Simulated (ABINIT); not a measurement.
# Hf3Ge (I4/mmm) in ABINIT: a series of runs

Aim: see how the results for Hf3Ge move with the level of theory and the settings. Levels: LDA, PBEsol. Tasks: relaxation of cell and atoms.

Everything below comes from runs of ABINIT 10.8.3 (patched build). Logs are shortened: lines on timing, memory, paths and dates and some standing lists are left out, and cuts for length are marked. The log counts tension as positive stress, the text compression.

### 1 The crystal as given

It takes space group I4/mmm (No. 139, tetragonal). Conventional cell: a = 4.188 Å, b = 4.188 Å, c = 9.276 Å, α = 90.00°, β = 90.00°, γ = 90.00°. Hf (site symmetry 4/mmm) has 4 Ge at 2.96 Å and 8 Hf at 3.12 Å as nearest neighbours. Around Hf (site symmetry -4m2) lie 8 Hf at 2.96 to 3.12 Å and 4 Ge at 3.12 Å. Ge (site symmetry 4/mmm) is surrounded by 12 Hf at 2.96 to 3.12 Å.

The cell comes from a database or a generator and needn't be the stable form of this composition.

### 2 Relaxation of cell and atoms, LDA

Input file run.abi:

```
# Pseudopotentials
pp_dirpath "./"
pseudos "Hf.LDA_PW-JTH.xml, Ge.LDA_PW-JTH.xml"

# Structure
acell 5.5028308669 5.5028308669 5.5028308669 Angstrom
rprim
    -0.3805266872     0.3805266872     0.8428516362
     0.3805266872    -0.3805266872     0.8428516362
     0.3805266872     0.3805266872    -0.8428516362
ntypat 2
znucl 72 32
natom 4
typat 1 1 1 2
xred
     0.5000000000     0.5000000000     0.0000000000
     0.2500000000     0.7500000000     0.5000000000
     0.7500000000     0.2500000000     0.5000000000
     0.0000000000     0.0000000000     0.0000000000
chkprim 0
chksymtnons 0
tolsym 1.0e-6

# Plane-wave basis
ecut 598.650497 eV
pawecutdg 44.0

# k points
kptopt 1
ngkpt 6 6 6
nshiftk 1
shiftk 0.0 0.0 0.0

# Exchange and correlation
ixc 7

# Bands and occupations
nband 30
occopt 3
tsmear 0.00183747

# SCF cycle
nstep 100
tolvrs 1.0e-9

# Output
iomode 3
prtwf 0
prtden 0
prteig 0
prtebands 0
enunit 1

# Relaxation
ionmov 22
ntime 60
tolmxf 0.0005
optcell 2
dilatmx 1.08
ecutsm 0.5
```

Potentials or basis: JTH PAW LDA v2.0.

Started as:

```
> mpirun --bind-to none -np 4 abinit run.abi > log 2>&1
```

run.abo:

```text
.Version 10.8.3 of ABINIT
 Symmetries : space group I4/m m m (#139); Bravais tI (body-center tetrag.)
================================================================================
 Values of the parameters that define the memory need of the present run
     intxc =       0    ionmov =      22      iscf =      17    lmnmax =      18
     lnmax =       6     mgfft =      48  mpssoang =       3    mqgrid =    3001
     natom =       4  nloc_mem =       2    nspden =       1   nspinor =       1
    nsppol =       1      nsym =      16    n1xccc =       1    ntypat =       2
    occopt =       3   xclevel =       1
       mpw =        3434          nfft =      110592          nkpt =          30
Pmy_natom=         1
 PAW method is used; the additional fine FFT grid is defined by:
   mgfftf=        72    nfftf =    373248
================================================================================
================================================================================

--------------------------------------------------------------------------------
------------- Echo of variables that govern the present computation ------------
--------------------------------------------------------------------------------
 -outvars: echo values of preprocessed input variables --------
            acell      1.0398843256E+01  1.0398843256E+01  1.0398843256E+01 Bohr
              amu      1.78490000E+02  7.26100000E+01
          chkprim           0
      chksymtnons           0
          dilatmx      1.08000000E+00
             ecut      2.20000000E+01 Hartree
           ecutsm      5.00000000E-01 Hartree
           enunit           1
           ionmov          22
              ixc           7
         kptrlatt        6    0    0      0    6    0      0    0    6
          kptrlen      4.74844485E+01
            natom           4
            nband          30
            ngfft          48      48      48
          ngfftdg          72      72      72
             nkpt          30
            nstep         100
             nsym          16
            ntime          60
           ntypat           2
           occopt           3
          optcell           2
        pawecutdg      4.40000000E+01 Hartree
           prtden           0
        prtebands           0
           prteig           0
            prtwf           0
            rprim     -3.8052668720E-01  3.8052668720E-01  8.4285163620E-01
                       3.8052668720E-01 -3.8052668720E-01  8.4285163620E-01
                       3.8052668720E-01  3.8052668720E-01 -8.4285163620E-01
          spgroup         139
           tolmxf      5.00000000E-04
           tolsym      1.00000000E-06
           tolvrs      1.00000000E-09
           tsmear      1.83747000E-03 Hartree
            typat      1  1  1  2
           useylm           1
           xangst      2.7479329020E-17  3.0003403544E-17  4.6380699999E+00
                       2.0939740000E+00 -3.5124079669E-16  2.3190349999E+00
                       1.2620372621E-18  2.0939740000E+00  2.3190349999E+00
                       0.0000000000E+00  0.0000000000E+00  0.0000000000E+00
            xcart      5.1928405972E-17  5.6698215544E-17  8.7646820526E+00
                       3.9570373748E+00 -6.6374890999E-16  4.3823410263E+00
                       2.3849047860E-18  3.9570373748E+00  4.3823410263E+00
                       0.0000000000E+00  0.0000000000E+00  0.0000000000E+00
             xred      5.0000000000E-01  5.0000000000E-01  1.3725751266E-17
                       2.5000000000E-01  7.5000000000E-01  5.0000000000E-01
                       7.5000000000E-01  2.5000000000E-01  5.0000000000E-01
                       0.0000000000E+00  0.0000000000E+00  0.0000000000E+00
            znucl       72.00000   32.00000

================================================================================

 chkinp: Checking input parameters for consistency.

================================================================================
== DATASET  1 ==================================================================

--- !DatasetInfo
iteration_state: {dtset: 1, }
dimensions: {natom: 4, nkpt: 30, mband: 30, nsppol: 1, nspinor: 1, nspden: 1, mpw: 3434, }
cutoff_energies: {ecut:  22.0, pawecutdg:  44.0, }
electrons: {nelect:   5.00000000E+01, charge:   0.00000000E+00, occopt:   3.00000000E+00, tsmear:   1.83747000E-03, }
meta: {optdriver: 0, ionmov: 22, optcell: 2, iscf: 17, paral_kgb: 0, }
...

[... 40 lines left out ...]

================================================================================

=== [ionmov=22] Limited-memory Broyden-Fletcher-Goldfarb-Shanno method
================================================================================

--- Iteration: ( 1/60) Internal Cycle: (1/1)
--------------------------------------------------------------------------------

---SELF-CONSISTENT-FIELD CONVERGENCE--------------------------------------------
[... 564 lines left out ...]
 Difference of energy with previous step (new-old):
           Absolute (Ha)=-1.65836E-06
           Relative     =-6.72187E-09

 At Broyd/MD step   5, gradients are converged :
  max grad (force/stress) = 3.8074E-04 < tolmxf= 5.0000E-04 ha/bohr (free atoms)

================================================================================

 ----iterations are completed or convergence reached----

 Mean square residual over all n,k,spin=   66.684E-08; max=  57.823E-05
 reduced coordinates (array xred) for    4 atoms
       0.500000000000      0.500000000000      0.000000000000
       0.250000000000      0.750000000000      0.500000000000
       0.750000000000      0.250000000000      0.500000000000
      -0.000000000000      0.000000000000      0.000000000000
 rms dE/dt=  3.6719E-30; max dE/dt=  6.3109E-30; dE/dt below (all hartree)
    1       0.000000000000      0.000000000000      0.000000000000
    2      -0.000000000000      0.000000000000      0.000000000000
    3       0.000000000000      0.000000000000      0.000000000000
    4       0.000000000000      0.000000000000      0.000000000000

 cartesian coordinates (angstrom) at end:
    1     -0.00000000000000     0.00000000000000     4.51617545573057
    2      2.04448928697346    -0.00000000000000     2.25808772786529
    3     -0.00000000000000     2.04448928697346     2.25808772786529
    4      0.00000000000000    -0.00000000000000    -0.00000000000000

 cartesian forces (hartree/bohr) at end:
    1      0.00000000000000     0.00000000000000     0.00000000000000
    2     -0.00000000000000     0.00000000000000     0.00000000000000
    3     -0.00000000000000    -0.00000000000000    -0.00000000000000
    4      0.00000000000000     0.00000000000000     0.00000000000000
 frms,max,avg= 5.2133727E-31 1.0719537E-30   0.000E+00  0.000E+00  0.000E+00 h/b

 cartesian forces (eV/Angstrom) at end:
    1      0.00000000000000     0.00000000000000     0.00000000000000
    2     -0.00000000000000     0.00000000000000     0.00000000000000
    3     -0.00000000000000    -0.00000000000000    -0.00000000000000
    4      0.00000000000000     0.00000000000000     0.00000000000000
 frms,max,avg= 2.6808240E-29 5.5122076E-29   0.000E+00  0.000E+00  0.000E+00 e/A
 length scales= 10.133534312085 10.133534312085 10.133534312085 bohr
              =  5.362435420221  5.362435420221  5.362435420221 angstroms
 Fermi (or HOMO) energy (eV) =   1.00788   Average Vxc (eV)= -11.99957
 Eigenvalues (   eV  ) for nkpt=  30  k points:
 kpt#   1, nband= 30, wtk=  0.00463, kpt=  0.0000  0.0000  0.0000 (reduced coord)
 -60.72016  -60.51828  -60.40039  -29.77101  -29.58217  -29.58217  -29.52807  -29.52807
 -29.18342  -28.87236  -28.69633  -28.69633  -23.40543  -23.39193  -23.38619  -23.38619
 -23.38577   -9.61460   -3.25366   -2.59775   -1.30115   -1.30115   -0.73133    0.06953
   0.79822    1.46870    1.55695    1.55695    3.36255    3.48329
 prteigrs : prtvol=0 or 1, do not print more k-points.

--- !EnergyTerms
iteration_state     : {dtset: 1, itime: 5, icycle: 1, }
comment             : Components of total free energy in Hartree
kinetic             :  2.32055514632443E+01
hartree             :  3.40566712222003E+01
xc                  : -2.93617888853022E+01
Ewald energy        : -1.79760657749569E+02
psp_core            :  2.88194349716404E+01
local_psp           : -6.14920865271366E+01
PAW spherical_terms : -6.21771542168296E+01
internal            : -2.46710029721753E+02
'-kT*entropy'       : -8.83913292638548E-04
total_energy        : -2.46710913635045E+02
total_energy_eV     : -6.71334596202208E+03
...

--- !EnergyTermsDC
iteration_state     : {dtset: 1, itime: 5, icycle: 1, }
comment             : '"Double-counting" decomposition of free energy'
band_energy         : -4.26395054761677E+01
Ewald energy        : -1.79760657749569E+02
psp_core            :  2.88194349716404E+01
xc_dc               : -4.83423537375856E+01
PAW spherical_terms : -4.78694737184282E+00
internal            : -2.46710029363525E+02
'-kT*entropy'       : -8.83913292638548E-04
total_energy_dc     : -2.46710913276818E+02
total_energy_dc_eV  : -6.71334595227421E+03
...

--- !EnergyTermsWithPAWCore
iteration_state     : {dtset: 1, itime: 5, icycle: 1, }
comment             : 'Components of total free energy, including PAW core contributions'
Total energy        : -4.73046340149726E+04
Total energy DC     : -4.73046340146143E+04
Total energy (eV)   : -1.28722466740619E+06
Total energy DC (eV): -1.28722466739644E+06
...

 Cartesian components of stress tensor (hartree/bohr^3)
  sigma(1 1)= -6.21297121E-07  sigma(3 2)=  0.00000000E+00
  sigma(2 2)= -6.21297121E-07  sigma(3 1)=  0.00000000E+00
  sigma(3 3)=  3.80742213E-06  sigma(2 1)=  0.00000000E+00

-Cartesian components of stress tensor (GPa)         [Pressure= -2.5153E-02 GPa]
- sigma(1 1)= -1.82791924E-02  sigma(3 2)=  0.00000000E+00
- sigma(2 2)= -1.82791924E-02  sigma(3 1)=  0.00000000E+00
- sigma(3 3)=  1.12018226E-01  sigma(2 1)=  0.00000000E+00

== END DATASET(S) ==============================================================
================================================================================

 -outvars: echo values of variables after computation  --------
            acell      1.0133534312E+01  1.0133534312E+01  1.0133534312E+01 Bohr
           etotal     -2.4671091328E+02
            fcart      6.1254497540E-31  3.5731790232E-31  6.9325342443E-32
                      -6.1254497540E-31  3.5731790232E-31  2.5419292229E-31
                      -6.1254497540E-31 -1.0719537070E-30 -3.9284360717E-31
                       6.1254497540E-31  3.5731790232E-31  6.9325342443E-32
            rprim     -3.8126133496E-01  3.8126133496E-01  8.4218738350E-01
                       3.8126133496E-01 -3.8126133496E-01  8.4218738350E-01
                       3.8126133496E-01  3.8126133496E-01 -8.4218738350E-01
           strten     -6.2129712119E-07 -6.2129712113E-07  3.8074221254E-06
                       0.0000000000E+00  0.0000000000E+00  0.0000000000E+00
           xangst     -2.1094872853E-16  2.6707303137E-16  4.5161754557E+00
                       2.0444892870E+00 -3.4849384330E-16  2.2580877279E+00
                      -5.8349573260E-16  2.0444892870E+00  2.2580877279E+00
                       4.0587649256E-30 -6.5577691194E-31 -1.3185388094E-30
             xred      5.0000000000E-01  5.0000000000E-01  1.3725751266E-17
                       2.5000000000E-01  7.5000000000E-01  5.0000000000E-01
                       7.5000000000E-01  2.5000000000E-01  5.0000000000E-01
                      -3.0635628722E-31  8.4663137272E-31  8.3223424924E-31
 Calculation completed.
```

It took 3.8 min on 4 MPI ranks of Arm Neoverse V2, shared host; peak memory 0.76 GiB.

What came out:

```yaml
Free_energy: -6713.3460 eV
Relaxed_volume: 18.88 Å³/atom
Relaxed_cell: a = 5.362 Å, b = 5.362 Å, c = 5.362 Å, α = 135.18°, β = 135.18°, γ = 65.26°
Space_group_after_relaxing_to_0.05_Å: I4/mmm (No. 139)
Energy_gained_by_relaxing: 40.0 meV/atom
Ionic_steps: 5
Pressure_after_relaxing: 0.0 GPa
Band_gap_on_the_k_mesh: none (metal or under the smearing width)
Valence_electrons_inside_the_program's_atomic_spheres: Hf 9.61, 9.66; Ge 12.40
```

The path:
| step | energy change (eV) | largest force (eV/Å) | pressure (GPa) | volume (Å³) |
| --- | --- | --- | --- | --- |
| 1 | 0.0000 | 0.0000 | -8.30 | 81.35 |
| 2 | -0.0898 | 0.0000 | -5.71 | 79.30 |
| 3 | -0.1595 | 0.0000 | 0.46 | 75.23 |
| 4 | -0.1600 | 0.0000 | -0.02 | 75.51 |
| 5 | -0.1600 | 0.0000 | -0.03 | 75.51 |

Final structure:
```
Hf Ge
1.0
    -2.04449    2.04449    4.51618
     2.04449   -2.04449    4.51618
     2.04449    2.04449   -4.51618
Hf Ge
3 1
Direct
  0.50000 0.50000 0.00000
  0.25000 0.75000 0.50000
  0.75000 0.25000 0.50000
  0.00000 0.00000 0.00000
```

The run has no spin-orbit coupling, so splittings on Hf are missing.

### 3 Relaxation of cell and atoms, PBEsol

run.abi: that of step 2 with these lines changed.

```diff
@@ -2,3 +2,3 @@
 pp_dirpath "./"
-pseudos "Hf.LDA_PW-JTH.xml, Ge.LDA_PW-JTH.xml"
+pseudos "Hf.GGA_PBE-JTH.xml, Ge.GGA_PBE-JTH.xml"
 
@@ -26,2 +26,3 @@
 pawecutdg 44.0
+pawxcdev 0
 
@@ -34,3 +35,3 @@
 # Exchange and correlation
-ixc 7
+ixc -116133
```

Potentials or basis: JTH PAW PBE v2.0.

Started as:

```
> mpirun --bind-to none -np 4 abinit run.abi > log 2>&1
```

Wall time 3.3 min (4 MPI ranks of Arm Neoverse V2, shared host); peak memory 0.92 GiB.

Results (log left out):

```yaml
Free_energy: -6690.3353 eV
Relaxed_volume: 19.53 Å³/atom
Relaxed_cell: a = 5.426 Å, b = 5.426 Å, c = 5.426 Å, α = 135.21°, β = 135.21°, γ = 65.20°
Space_group_after_relaxing_to_0.05_Å: I4/mmm (No. 139)
Energy_gained_by_relaxing: 11.6 meV/atom
Ionic_steps: 4
Pressure_after_relaxing: 0.0 GPa
Band_gap_on_the_k_mesh: none (metal or under the smearing width)
Valence_electrons_inside_the_program's_atomic_spheres: Hf 9.54, 9.60; Ge 12.34
```

Stress tensor (GPa, compression positive):
```
 0.05  0.00  0.00
 0.00  0.05  0.00
 0.00  0.00 -0.09
```

The path:
```
step  energy change (eV)  largest force (eV/Å)  pressure (GPa)  volume (Å³)
   1              0.0000                0.0000           -4.53        81.35
   2             -0.0265                0.0000           -3.03        80.22
   3             -0.0464                0.0000            0.11        78.07
   4             -0.0465                0.0000            0.00        78.14
```

Final structure:
```
Hf Ge
1.0
    -2.06719    2.06719    4.57143
     2.06719   -2.06719    4.57143
     2.06719    2.06719   -4.57143
Hf Ge
3 1
Direct
  0.50000 0.50000 0.00000
  0.25000 0.75000 0.50000
  0.75000 0.25000 0.50000
  0.00000 0.00000 0.00000
```

Levels at points of the mesh, in eV from the Fermi level:
| k point | band 22 | band 23 | band 24 | band 25 | band 26 | band 27 | band 28 | band 29 |
| --- | --- | --- | --- | --- | --- | --- | --- | --- |
| (0.00, 0.00, 0.00) | -2.24 | -1.61 | -0.91 | -0.32 | 0.41 | 0.55 | 0.55 | 2.34 |
| (0.50, 0.00, 0.00) | -1.84 | -1.45 | -0.51 | 0.33 | 0.89 | 1.06 | 1.27 | 2.11 |
| (0.50, 0.50, 0.00) | -2.64 | -2.54 | -0.73 | 0.24 | 0.32 | 0.64 | 1.70 | 2.07 |
| (0.50, 0.50, 0.50) | -1.75 | -1.75 | -1.18 | -0.57 | -0.57 | -0.10 | 1.36 | 2.50 |

Caveat: the PAW data sets were made with another functional, which shifts forces and pressure a little.
